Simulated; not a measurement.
The cell is COD entry 1538844, as deposited and not checked against the literature; nothing was relaxed.

A run on LaP: DFT, PBE, all-electron LAPW, scalar-relativistic. The input:

```yaml
crystal:
  lattice:
    - [0.0, 3.0125, 3.0125]
    - [3.0125, 0.0, 3.0125]
    - [3.0125, 3.0125, 0.0]
  atoms:
    - { symbol: La, position: [0.0, 0.0, 0.0] }
    - { symbol: P, position: [0.5, 0.5, 0.5] }
kpoints:
  mp_grid: { grid: [10, 10, 10] }
scf:
  occupations: { method: fermi_dirac, width: 0.05 }
hamiltonian:
  xc: pbe
  pseudopotentials:
    kind: all_electron
    lapw: { basis_error: 0.0005, muffin_tin_radii: { La: 1.687, P: 1.687 } }
output:
  forces: true
  stress: true
  eigenvalues: true
```

Problem. Can this result be used?

Solution. No. The input was rejected before any iteration. The typed spheres overlap: twice 1.687 Å exceeds the shortest distance, 3.013 Å; smaller radii, or none typed, cure it. It says:
```
Error: `kind: all_electron` solves this crystal on LAPW (the input types lapw, or this build lists no dataset of some species for it), and no LAPW basis is found for it: the given muffin-tin radii of P and La, or the smallest supported ones, add up to 3.374 Å, and 3.012 Å are free between these atoms; give smaller radii, or leave one out; where each species has a listed dataset, leave lapw and dirac_shells out and run without spin–orbit coupling, or set another kind (and leave the keys of all_electron out)
```
 The same cell converged in the base run, which differs by not having this change: all sphere radii typed as 1.687 A.
